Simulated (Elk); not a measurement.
# HfPd: equation of state with LDA

Crystal: HfPd.

```
Hf Pd
1.0
     3.30558    0.00000    0.00000
     0.00000    3.30558    0.00000
     0.00000    0.00000    3.30558
Hf Pd
1 1
Direct
  0.00000 0.00000 0.00000
  0.50000 0.50000 0.50000
```

The cell comes from a database or a generator and needn't be the stable form of this composition.

| Item | Value |
| --- | --- |
| Program | Elk 11.2.3 (patched build) |
| Task | equation of state |
| Functional | LDA |
| Potentials or basis | APW+lo converged |
| rgkmax | 10 |
| k mesh | 8 × 8 × 8 |
| Occupations | fermi-dirac, width 0.05 eV |
| Spin | no spin polarisation |
| Muffin-tin radii | Hf 2.63, Pd 2.44 bohr |
| gmaxvr | 20 |
| lmaxapw | 10 |
| lmaxo | 8 |
| nrmtscf | 1.5 |
| nxlo | 2 |
| lorbcnd | yes |
| nempty | 8 |
| epspot | 1e-06 |
| epsengy | 1e-05 |
| maxscl | 120 |
| tforce | yes |

The equilibrium volume is 17.27 Å³/atom and the bulk modulus is 179 GPa. The pressure derivative of the bulk modulus is 4.4.

Energy against volume, from the lowest point:
```
volume (Å³/atom)  energy (meV/atom)
          16.976               2.63
          17.337               0.00
          17.699               5.57
          18.060              18.64
          18.421              38.22
          18.782              63.84
          19.143              94.67
```

All runs of the series together: 6.2 min on 4 threads of Intel(R) Xeon(R) Processor @ 2.50GHz (Skylake/Cascade Lake), on a shared host.

Spin-orbit coupling is left out, which matters for the levels of Hf.
